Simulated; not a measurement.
Here is a calculation.

Contents of input.yaml:

```yaml
crystal:
  lattice:
    - [3.80620475, 0.0, 0.0]
    - [0.0, 3.80620475, 0.0]
    - [0.0, 0.0, 3.80620475]
  atoms:
    - { symbol: W, position: [0.0, 0.0, 0.0] }
    - { symbol: O, position: [0.5, 0.0, 0.0] }
    - { symbol: O, position: [0.0, 0.5, 0.0] }
    - { symbol: O, position: [0.0, 0.0, 0.5] }
hamiltonian:
  xc: pbesol
  pseudopotentials: { kind: paw }
kpoints:
  mp_grid: { grid: [7, 7, 7] }
scf:
  occupations: { method: fixed }
output:
  eigenvalues: true
dielectric:
  method: response
```

Potentials or basis: built-in PAW.

Launch:

```sh
$ dft run input.yaml --threads 2 --pin off --max-ram 5632MiB --backend cpu --events-out ev --progress --plain --runs-dir out
```

(1) Predict the electronic dielectric tensor (diagonal).

(2) What does it give for the Born charges (mean of the diagonal)?

(3) Predict the band gap on the k mesh.

## Answers

(1) 9.30.

(2) W +13.25; O -4.42 e.

(3) 0.64 eV, indirect (least direct gap 1.61 eV).

Caveat: the gap is small at this level, which inflates the dielectric constant; odd divisions of the mesh miss points on the zone boundary, where band edges often lie, so the gap on the mesh can be too wide; spin-orbit coupling is left out, which moves the levels of the heavy elements.
